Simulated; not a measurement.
Crystal: LaTe.

```
CELL_PARAMETERS angstrom
0.00000 3.21800 3.21800
3.21800 0.00000 3.21800
3.21800 3.21800 0.00000
ATOMIC_POSITIONS crystal
La 0.00000 0.00000 0.00000
Te 0.50000 0.50000 0.50000
```

| Quantity | Value |
| --- | --- |
| Program | unnamed code |
| Task | relaxation of cell and atoms |
| Functional | LDA |
| Potentials or basis | all-electron LAPW, scalar-relativistic |
| Basis error allowed | 0.001 eV/atom |
| k mesh | 7 × 7 × 7 |
| Occupations | fermi-dirac, width 0.05 eV |
| Spin | no spin polarisation |

At the start: volume 33.32 Å³/atom.

**Question.** How do energy, volume and symmetry change on relaxing?

**Answer.** Over 5 steps the energy falls by 11.2 meV/atom and the volume is 31.95 Å³/atom (-4.1 %); space group Fm-3m (No. 225, to 0.05 Å).

The path:
```tsv
step	energy change (eV)	largest force (eV/Å)	volume (Å³)
1	0.0000	0.0000	66.65
2	-0.0072	0.0000	61.79
3	-0.0223	0.0000	64.06
4	-0.0224	0.0000	63.90
5	-0.0224	0.0000	63.90
```

Final structure:
```cif
data_structure
_symmetry_space_group_name_H-M 'P 1'
_symmetry_Int_Tables_number 1
_cell_length_a 4.4876
_cell_length_b 4.4876
_cell_length_c 4.4876
_cell_angle_alpha 60.000
_cell_angle_beta 60.000
_cell_angle_gamma 60.000
_cell_volume 63.90
loop_
_atom_site_label
_atom_site_type_symbol
_atom_site_fract_x
_atom_site_fract_y
_atom_site_fract_z
_atom_site_occupancy
La1 La 0.00000 0.00000 0.00000 1
Te1 Te 0.50000 0.50000 0.50000 1
```

Time and hardware: the LDA cell relaxation behind this (2 atoms in its input) took 16 s (wall time) on 2 threads of Intel Xeon Platinum 8375C (Ice Lake), with a peak memory of 0.35 GiB. Command: `dft run input.yaml --threads 2 --pin off --max-ram 6144MiB --backend cpu --events-out ev --progress --plain --runs-dir out`. The host was shared, so the time is rough. The program was a development build.
